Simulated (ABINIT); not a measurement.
Write the native input for ABINIT 10.8.3 (patched build) that does the following.

| Quantity | Value |
| --- | --- |
| Task | band structure |
| Functional | PBEsol |
| Potentials or basis | PseudoDojo NC SR PBEsol v0.4 stringent |
| Cutoff | 1143 eV |
| k mesh | 8 × 8 × 8 |
| Occupations | fermi-dirac, width 0.05 eV |
| Spin | no spin polarisation |

The system is CaF2 (Fluorite).

```
Ca F
1.0
     0.00000    2.73100    2.73100
     2.73100    0.00000    2.73100
     2.73100    2.73100    0.00000
Ca F
1 2
Direct
  0.00000 0.00000 0.00000
  0.75000 0.75000 0.75000
  0.25000 0.25000 0.25000
```

The input as run:

run.abi

```
# Datasets: ground state, then fixed potential
ndtset 2

# Pseudopotentials
pp_dirpath "./"
pseudos "Ca.upf, F.upf"

# Structure
acell 3*1.0
rprim
     0.0000000000     5.1608420464     5.1608420464
     5.1608420464     0.0000000000     5.1608420464
     5.1608420464     5.1608420464     0.0000000000
ntypat 2
znucl 20 9
natom 3
typat 1 2 2
xcart
     0.0000000000     0.0000000000     0.0000000000
     4.0965000000     4.0965000000     4.0965000000
     1.3655000000     1.3655000000     1.3655000000 Angstrom

# Plane-wave basis
ecut 42.0

# Exchange and correlation
ixc -116133

# Bands and occupations
occopt 3
tsmear 0.05 eV

# SCF cycle
nstep 100

# Output
iomode 3
prtwf 0
prteig 0
prtebands 0
prtden1 1
prtvha1 1
prtvclmb1 1
prtpot1 1
prtelf1 1

# Dataset 1
kptopt1 1
ngkpt1 8 8 8
nshiftk1 1
shiftk1 0.0 0.0 0.0
nband1 16
tolvrs1 1.0e-10

# Dataset 2: bands along G-X-W-K-G-L-U-W-L-K
iscf2 -2
getden2 1
nband2 20
nbdbuf2 2
tolwfr2 1.0e-12
kptopt2 -9
ndivsm2 6
prteig2 1
kptbounds2
     0.0000000000     0.0000000000     0.0000000000
     0.5000000000     0.0000000000     0.5000000000
     0.5000000000     0.2500000000     0.7500000000
     0.3750000000     0.3750000000     0.7500000000
     0.0000000000     0.0000000000     0.0000000000
     0.5000000000     0.5000000000     0.5000000000
     0.6250000000     0.2500000000     0.6250000000
     0.5000000000     0.2500000000     0.7500000000
     0.5000000000     0.5000000000     0.5000000000
     0.3750000000     0.3750000000     0.7500000000
```

Potentials or basis: PseudoDojo NC SR PBEsol v0.4 stringent.

The run is started by

```sh
$ abinit run.abi > log 2>&1
```

It gave:

```yaml
Pressure: -2.1 GPa
Band_gap_on_the_k_mesh: 7.14 eV, indirect (least direct gap 7.40 eV)
Band_gap_along_the_path: 7.14 eV, indirect (least direct gap 7.40 eV)
Valence_electrons_inside_the_program's_atomic_spheres: Ca 7.57; F 7.06
```

Wall time 3 min on 1 thread of Arm Neoverse V2, with other jobs on the host, peak memory 0.19 GiB.
